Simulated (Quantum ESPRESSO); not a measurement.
# Ti3In (I4/mmm) in Quantum ESPRESSO: single point with PBEsol

Aim: the single point of Ti3In with PBEsol.

Program: Quantum ESPRESSO 7.5. These are calculated values, not measurements. Logs are shortened: lines on timing, memory, paths and dates and some standing lists are left out, and cuts for length are marked.

### Step 1. The undisturbed crystal

Symmetry: I4/mmm, No. 139, tetragonal system. The conventional cell has a = 4.089 Å, b = 4.089 Å, c = 8.735 Å, α = 90.00°, β = 90.00°, γ = 90.00°. Around In (site symmetry 4/mmm) lie 12 Ti at 2.89 to 2.99 Å. Around Ti (site symmetry 4/mmm) lie 4 In at 2.89 Å and 8 Ti at 2.99 Å. Around Ti (site symmetry -4m2) lie 8 Ti at 2.89 to 2.99 Å and 4 In at 2.99 Å.

The cell comes from a database or a generator and needn't be the stable form of this composition.

### Step 2. Single point, PBEsol (atoms moved at random, drawn with an rms of 0.05 Å)

The input, pw.in:

```
&CONTROL
  calculation = 'scf'
  prefix = 'pwscf'
  outdir = './tmp'
  pseudo_dir = './pseudo'
  tprnfor = .true.
  tstress = .true.
  disk_io = 'nowf'
/
&SYSTEM
  ibrav = 0
  nat = 4
  ntyp = 2
  ecutwfc = 56
  ecutrho = 448
  nbnd = 34
  occupations = 'smearing'
  smearing = 'fd'
  degauss = 0.00367493
/
&ELECTRONS
  conv_thr = 8d-10
  electron_maxstep = 120
  mixing_beta = 0.5
/
ATOMIC_SPECIES
In   114.8180 in_pbesol_v1.4.uspp.F.UPF
Ti    47.8670 ti_pbesol_v1.4.uspp.F.UPF
CELL_PARAMETERS angstrom
  -2.0442700000    2.0442700000    4.3673690000
   2.0442700000   -2.0442700000    4.3673690000
   2.0442700000    2.0442700000   -4.3673690000
ATOMIC_POSITIONS crystal
In     0.0097960000   -0.0007140000    0.0019420000
Ti     0.4980640000    0.4895940000   -0.0107410000
Ti     0.2407200000    0.7548730000    0.4977540000
Ti     0.7466640000    0.2523510000    0.4978550000
K_POINTS automatic
9 9 9 0 0 0
```

Potentials or basis: GBRV 1.5 PBEsol.

On the command line:

```console
$ OMP_NUM_THREADS=1 mpirun -n 2 pw.x -nk 2 -in pw.in > pw.out
```

pw.out:

```text
This program is part of the open-source Quantum ESPRESSO suite
     for quantum simulation of materials; please cite
         "P. Giannozzi et al., J. Phys.:Condens. Matter 21 395502 (2009);
         "P. Giannozzi et al., J. Phys.:Condens. Matter 29 465901 (2017);
         "P. Giannozzi et al., J. Chem. Phys. 152 154105 (2020);
     in publications or presentations arising from this work. More details at

     K-points division:     npool     =       2
     Subspace diagonalization in iterative solution of the eigenvalue problem:
     a serial algorithm will be used

     G-vector sticks info
     --------------------
     sticks:   dense  smooth     PW     G-vecs:    dense   smooth      PW
     Sum        3223    1605    487                78867    27895    4685

     Using Slab Decomposition

     bravais-lattice index     =            0
     lattice parameter (alat)  =       9.8975  a.u.
     unit-cell volume          =     492.6665 (a.u.)^3
     number of atoms/cell      =            4
     number of atomic types    =            2
     number of electrons       =        49.00
     number of Kohn-Sham states=           34
     kinetic-energy cutoff     =      56.0000  Ry
     charge density cutoff     =     448.0000  Ry
     scf convergence threshold =      8.0E-10
     mixing beta               =       0.5000
     number of iterations used =            8  plain     mixing
     Exchange-correlation= SLA  PW   PSX  PSC
                           (   1   4  10   8   0   0   0)

     celldm(1)=   9.897546  celldm(2)=   0.000000  celldm(3)=   0.000000
     celldm(4)=   0.000000  celldm(5)=   0.000000  celldm(6)=   0.000000

     crystal axes: (cart. coord. in units of alat)
               a(1) = (  -0.390310   0.390310   0.833856 )
               a(2) = (   0.390310  -0.390310   0.833856 )
               a(3) = (   0.390310   0.390310  -0.833856 )

     reciprocal axes: (cart. coord. in units 2 pi/alat)
               b(1) = ( -0.000000  1.281033  0.599624 )
               b(2) = (  1.281033 -0.000000  0.599624 )
               b(3) = (  1.281033  1.281033  0.000000 )

     PseudoPot. # 1 for In read from file:
     in_pbesol_v1.4.uspp.F.UPF
     Pseudo is Ultrasoft + core correction, Zval = 13.0
     Generated by new atomic code, or converted to UPF format
     Using radial grid of  889 points,  6 beta functions with:
                l(1) =   0
                l(2) =   0
                l(3) =   1
                l(4) =   1
                l(5) =   2
                l(6) =   2
     Q(r) pseudized with  6 coefficients,  rinner =    1.400   1.400   1.400
                                                       1.400   1.400

     PseudoPot. # 2 for Ti read from file:
     ti_pbesol_v1.4.uspp.F.UPF
     Pseudo is Ultrasoft + core correction, Zval = 12.0
     Generated by new atomic code, or converted to UPF format
     Using radial grid of  851 points,  6 beta functions with:
                l(1) =   0
                l(2) =   0
                l(3) =   1
                l(4) =   1
                l(5) =   2
                l(6) =   2
     Q(r) pseudized with  6 coefficients,  rinner =    1.000   1.000   1.000
                                                       1.000   1.000

     atomic species   valence    mass     pseudopotential
     In               13.00   114.81800     In( 1.00)
     Ti               12.00    47.86700     Ti( 1.00)

     No symmetry found

   Cartesian axes

     site n.     atom                  positions (alat units)
         1        In     tau(   1) = (  -0.0033442   0.0048601   0.0059537  )
         2        Ti     tau(   2) = (  -0.0074982  -0.0008864   0.8325213  )
         3        Ti     tau(   3) = (   0.3949573  -0.0064007   0.4151262  )
         4        Ti     tau(   4) = (   0.0013825   0.3872530   0.4178954  )

     number of k points=   365  Fermi-Dirac smearing, width (Ry)=  0.0037

     Number of k-points >= 100: set verbosity='high' to print them.

     Dense  grid:    78867 G-vectors     FFT dimensions: (  72,  72,  72)

     Smooth grid:    27895 G-vectors     FFT dimensions: (  48,  48,  48)

     Check: negative core charge=   -0.000004

     Initial potential from superposition of free atoms

     starting charge      44.4999, renormalised to      49.0000

     negative rho (up, down):  3.680E-03 0.000E+00
     Starting wfcs are   39 randomized atomic wfcs

     Self-consistent Calculation

     iteration #  1     ecut=    56.00 Ry     beta= 0.50
     Davidson diagonalization with overlap
     ethr =  1.00E-02,  avg # of iterations =  3.8

     negative rho (up, down):  4.340E-03 0.000E+00

     total energy              =    -489.00734321 Ry
     estimated scf accuracy    <       5.40737121 Ry

     iteration #  2     ecut=    56.00 Ry     beta= 0.50
     Davidson diagonalization with overlap
     ethr =  1.00E-02,  avg # of iterations =  2.0

     negative rho (up, down):  3.330E-03 0.000E+00

     total energy              =    -490.54014369 Ry
     estimated scf accuracy    <       0.37369845 Ry

     iteration #  3     ecut=    56.00 Ry     beta= 0.50
     Davidson diagonalization with overlap
     ethr =  7.63E-04,  avg # of iterations =  4.2

     negative rho (up, down):  2.964E-03 0.000E+00

     total energy              =    -490.51020812 Ry
     estimated scf accuracy    <       1.33749209 Ry

     iteration #  4     ecut=    56.00 Ry     beta= 0.50
     Davidson diagonalization with overlap
     ethr =  7.63E-04,  avg # of iterations =  4.3

     negative rho (up, down):  2.422E-03 0.000E+00

     total energy              =    -490.61979228 Ry
     estimated scf accuracy    <       0.64397399 Ry

     iteration #  5     ecut=    56.00 Ry     beta= 0.50
     Davidson diagonalization with overlap
     ethr =  7.63E-04,  avg # of iterations =  1.7

     negative rho (up, down):  1.835E-03 0.000E+00

     total energy              =    -490.66748040 Ry
     estimated scf accuracy    <       0.00783852 Ry

     iteration #  6     ecut=    56.00 Ry     beta= 0.50
     Davidson diagonalization with overlap
     ethr =  1.60E-05,  avg # of iterations =  5.7

     negative rho (up, down):  1.806E-03 0.000E+00

     total energy              =    -490.67002449 Ry
     estimated scf accuracy    <       0.00384876 Ry

     iteration #  7     ecut=    56.00 Ry     beta= 0.50
     Davidson diagonalization with overlap
     ethr =  7.85E-06,  avg # of iterations =  2.0

     negative rho (up, down):  1.775E-03 0.000E+00

     total energy              =    -490.66984541 Ry
     estimated scf accuracy    <       0.00310329 Ry

     iteration #  8     ecut=    56.00 Ry     beta= 0.50
     Davidson diagonalization with overlap
     ethr =  6.33E-06,  avg # of iterations =  1.6

     negative rho (up, down):  1.701E-03 0.000E+00

     total energy              =    -490.66986152 Ry
     estimated scf accuracy    <       0.00052553 Ry

     iteration #  9     ecut=    56.00 Ry     beta= 0.50
     Davidson diagonalization with overlap
     ethr =  1.07E-06,  avg # of iterations =  3.8

     negative rho (up, down):  1.683E-03 0.000E+00

     total energy              =    -490.66997067 Ry
     estimated scf accuracy    <       0.00002967 Ry

     iteration # 10     ecut=    56.00 Ry     beta= 0.50
     Davidson diagonalization with overlap
     ethr =  6.06E-08,  avg # of iterations =  3.2

     negative rho (up, down):  1.681E-03 0.000E+00

     total energy              =    -490.66997060 Ry
     estimated scf accuracy    <       0.00001862 Ry

     iteration # 11     ecut=    56.00 Ry     beta= 0.50
     Davidson diagonalization with overlap
     ethr =  3.80E-08,  avg # of iterations =  2.3

     negative rho (up, down):  1.680E-03 0.000E+00

     total energy              =    -490.66997156 Ry
     estimated scf accuracy    <       0.00000205 Ry

     iteration # 12     ecut=    56.00 Ry     beta= 0.50
     Davidson diagonalization with overlap
     ethr =  4.19E-09,  avg # of iterations =  3.9

     negative rho (up, down):  1.680E-03 0.000E+00

     total energy              =    -490.66997195 Ry
     estimated scf accuracy    <       0.00000007 Ry

     iteration # 13     ecut=    56.00 Ry     beta= 0.50
     Davidson diagonalization with overlap
     ethr =  1.47E-10,  avg # of iterations =  4.2

     negative rho (up, down):  1.680E-03 0.000E+00

     total energy              =    -490.66997198 Ry
     estimated scf accuracy    <          8.7E-09 Ry

     iteration # 14     ecut=    56.00 Ry     beta= 0.50
     Davidson diagonalization with overlap
     ethr =  1.78E-11,  avg # of iterations =  3.8

     negative rho (up, down):  1.680E-03 0.000E+00

     total energy              =    -490.66997198 Ry
     estimated scf accuracy    <          1.1E-09 Ry

     iteration # 15     ecut=    56.00 Ry     beta= 0.50
     Davidson diagonalization with overlap
     ethr =  2.17E-12,  avg # of iterations =  3.6

     negative rho (up, down):  1.680E-03 0.000E+00

     End of self-consistent calculation

     Number of k-points >= 100: set verbosity='high' to print the bands.

     the Fermi energy is    13.1186 ev

!    total energy              =    -490.66997198 Ry
     estimated scf accuracy    <          3.8E-11 Ry
     smearing contrib. (-TS)   =      -0.00227334 Ry
     internal energy E=F+TS    =    -490.66769864 Ry

     The total energy is F=E-TS. E is the sum of the following terms:
     one-electron contribution =    -150.47379124 Ry
     hartree contribution      =      99.43923300 Ry
     xc contribution           =     -91.06211420 Ry
     ewald contribution        =    -348.57102620 Ry

     convergence has been achieved in  15 iterations

     negative rho (up, down):  1.680E-03 0.000E+00

     Forces acting on atoms (cartesian axes, Ry/au):

     atom    1 type  1   force =     0.00061779   -0.01210215   -0.00909200
     atom    2 type  2   force =     0.01165338    0.00279862    0.00127426
     atom    3 type  2   force =    -0.00989085    0.00789284    0.00553680
     atom    4 type  2   force =    -0.00238033    0.00141069    0.00228094

     Total force =     0.024050     Total SCF correction =     0.000004

     Computing stress (Cartesian axis) and pressure

     negative rho (up, down):  1.680E-03 0.000E+00
          total   stress  (Ry/bohr**3)                   (kbar)     P=      -48.00
  -0.00033919   0.00000404  -0.00000983          -49.90        0.59       -1.45
   0.00000404  -0.00034435  -0.00000389            0.59      -50.66       -0.57
  -0.00000983  -0.00000389  -0.00029528           -1.45       -0.57      -43.44

=------------------------------------------------------------------------------=
   JOB DONE.
=------------------------------------------------------------------------------=
```

Wall time 14 min (2 MPI ranks of Arm Neoverse V1, shared host); peak memory 1.1 GiB.

Results:

| Item | Value |
| --- | --- |
| Free energy | -6675.9051 eV |
| Pressure | -4.8 GPa |
| Largest force | 0.390 eV/Å |
| Band gap on the k mesh | none (metal or under the smearing width) |

Forces in eV/Å, atoms in the order of the input:
```
In   0.016 -0.311 -0.234
Ti   0.300  0.072  0.033
Ti  -0.254  0.203  0.142
Ti  -0.061  0.036  0.059
```

Stress tensor (GPa, compression positive):
```
-4.99  0.06 -0.14
 0.06 -5.07 -0.06
-0.14 -0.06 -4.34
```
